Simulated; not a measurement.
**Ni: checking an input**

The cell (1 atom) is Ni as a measured crystal structure (space group Fm-3m). The computed pressure is over 10 GPa in size, so the cell is far from the computed equilibrium volume. Source: COD entry 2100655; it may be a high-temperature, high-pressure or metastable form.

Level of theory: DFT, r2SCAN, PAW, plane waves, scalar-relativistic.

```yaml
crystal:
  lattice:
    - [0.0, 1.7664, 1.7664]
    - [1.7664, 0.0, 1.7664]
    - [1.7664, 1.7664, 0.0]
  atoms:
    - { symbol: Ni, position: [0.0, 0.0, 0.0] }
hamiltonian:
  xc: r2scan
  pseudopotentials: { kind: paw }
basis:
  ecutwfc: 30
kpoints:
  mp_grid: { grid: [15, 15, 15] }
scf:
  occupations: { method: fermi_dirac, width: 0.05 }
  lower_state_search: "off"
  max_iter: 80
output:
  forces: true
  stress: true
```

Spin is off, though the compound may be magnetic.

The run was started with:
```sh
dft run input.yaml --threads 2 --pin off --max-ram 5120MiB --backend cpu --events-out ev --progress --plain --runs-dir out
```

Machine: 2 threads of Arm Neoverse V1, on a shared host.

**Question.** Does the program run this input?

**Answer.** No, it refuses it: inconsistent input (basis.ecutwfc, kpoints): the smallest per-k basis holds n_pw = 1 plane waves (k-point 0, counted from 0 among those solved) but the deck needs at least 10 band(s) per channel, and no run solves more bands than the smallest per-k basis has plane waves [...]

**Question.** What has to change?

**Answer.** The setting at fault is “cutoff 30 eV”: with Fermi–Dirac smearing of 0.05 eV and the automatic number of bands the same cell converges in 8 iterations, with no gap on the k-mesh.
